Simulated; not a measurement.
The system is CsH.

```
Cs H
1.0
     3.81841    0.00000    0.00000
     0.00000    3.81841    0.00000
     0.00000    0.00000    3.81841
Cs H
1 1
Direct
  0.00000 0.00000 0.00000
  0.50000 0.50000 0.50000
```

The cell comes from a database or a generator and needn't be the stable form of this composition.

Program: an electronic-structure code. Alike in all runs: cell as given. Hardware: 1 thread of AMD EPYC 9R45 96-Core Processor (Zen 5), with other jobs on the host.

Problem. Order these runs on this cell by their wall time, lowest first.
A. task atomic charges; level LC-wPBE+D3(BJ); potentials or basis built-in PAW; spin off; k mesh 4 × 4 × 4; cutoff (eV) 420; smearing gaussian 0.01 eV; other keys accuracy = medium; scf.occupations.method = gaussian; …
B. task projected density of states; level r2SCANh+D3(BJ)-ATM; potentials or basis JTH PAW LDA; spin off; k mesh 4 × 4 × 4; cutoff (eV) 1230; smearing methfessel-paxton 0.025 eV
C. task electron localisation function; level PBE+D4; potentials or basis built-in PAW; spin SOC, no magnetisation; k mesh 7 × 7 × 7; cutoff (eV) 420; smearing tetrahedron; other keys hamiltonian.xc = pbe; accuracy = high

Solution. C (2.2 s), A (19 s), B (40 s).

Caveats: spin-orbit coupling is left out, which moves the levels of the heavy elements (some runs); odd divisions of the mesh miss points on the zone boundary, where band edges often lie, so the gap on the mesh can be too wide (some runs); with tetrahedron occupations forces and stress needn't match the slope of the energy (some runs).
